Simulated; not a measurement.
MnAu: single point with PBEsol

MnAu:

```
Au Mn
1.0
     3.18872    0.00000    0.00000
     0.00000    3.18872    0.00000
     0.00000    0.00000    3.30986
Au Mn
1 1
Direct
  0.00000 0.00000 0.00000
  0.50000 0.50000 0.50000
```

The cell comes from a database or a generator and needn't be the stable form of this composition.

```yaml
Program: an electronic-structure code
Task: single point
Functional: PBEsol
Potentials_or_basis: built-in PAW
Cutoff: "420 eV (not typed: the program's choice for these potentials)"
k_mesh: 7 × 7 × 7
Occupations: fermi-dirac, width 0.05 eV
Spin: collinear spin, ferromagnetic start
Starting_moments: "[0.0, 5.0] μB"
Fixed_moment: 5 μB
```

- Pressure: -0.9 GPa
- Net moment: 5.00 μB per cell
- Absolute moment: 5.00 μB per cell
- Site moments: Au +0.29; Mn +4.34 μB

Stress tensor (GPa, compression positive):
```
-0.78  0.00  0.00
 0.00 -0.78  0.00
 0.00  0.00 -1.29
```

Run time: 3.4 s on 2 threads of Arm Neoverse V1, on a shared host, peak memory 0.32 GiB.

Caveat: the total moment is fixed, so each spin has its own Fermi level; the PAW data sets come from PBE, with cores solved anew for the run's functional, which leaves a small shift of forces and pressure; the thresholds are loose for stress. Spin-orbit coupling is left out, which matters for the levels of Au.
